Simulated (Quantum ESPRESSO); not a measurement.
InRh:

```xyz
2
Lattice="3.1960 0.0000 0.0000 0.0000 3.1960 0.0000 0.0000 0.0000 3.1960" Properties=species:S:1:pos:R:3 pbc="T T T"
In    1.5980    1.5980    1.5980
Rh    0.0000    0.0000    0.0000
```

| Property | Result |
| --- | --- |
| Program | Quantum ESPRESSO 7.5 |
| Task | phonons |
| Functional | PBE |
| Dispersion | D2 |
| Potentials or basis | PseudoDojo 0.4.1 SR PBE standard |
| Cutoff | 1197 eV |
| Density cutoff | 4789 eV |
| k mesh | 8 × 8 × 8, shifted |
| Occupations | methfessel-paxton, width 0.2 eV |
| Spin | no spin polarisation |
| Mixing beta | 0.5 |
| Most SCF iterations | 120 |
| SCF threshold | 4e-10 Ry |

The cell and the atoms were relaxed first, to 16.89 Å³/atom (a = 3.233 Å, b = 3.233 Å, c = 3.233 Å, α = 90.00°, β = 90.00°, γ = 90.00°), and the response was taken there.

At Γ the optical frequencies are 152 152 152 cm⁻¹, at a pressure of 0.1 GPa.

Task: How do the modes respond when the cell is scaled evenly, at fixed shape?

Result: The highest mode has a Grüneisen parameter of 3.42 and moves by +3.7 cm⁻¹ per GPa. None of the listed modes softens on compression. The pressures give a bulk modulus of about 139 GPa.

Frequencies at 99 % and 101 % of the volume (pressures 1.5 and -1.3 GPa), ions relaxed:
| mode | 99 % (cm⁻¹) | 101 % (cm⁻¹) | Grüneisen parameter |
| --- | --- | --- | --- |
| 4 | 157.3 | 146.9 | 3.42 |
| 5 | 157.3 | 146.9 | 3.42 |
| 6 | 157.3 | 146.9 | 3.42 |

Modes are matched by their order; those that don't vary smoothly over the three volumes are left out.

Caveat: the mesh is thin for the phonons of a metal; pairwise dispersion overbinds metals, which lowers pressure and volume.

Timing: a run of the PBE+D2 phonon calculation behind this took 22 min of wall time on one thread of Arm Neoverse V1. The host was shared, so the time is rough.
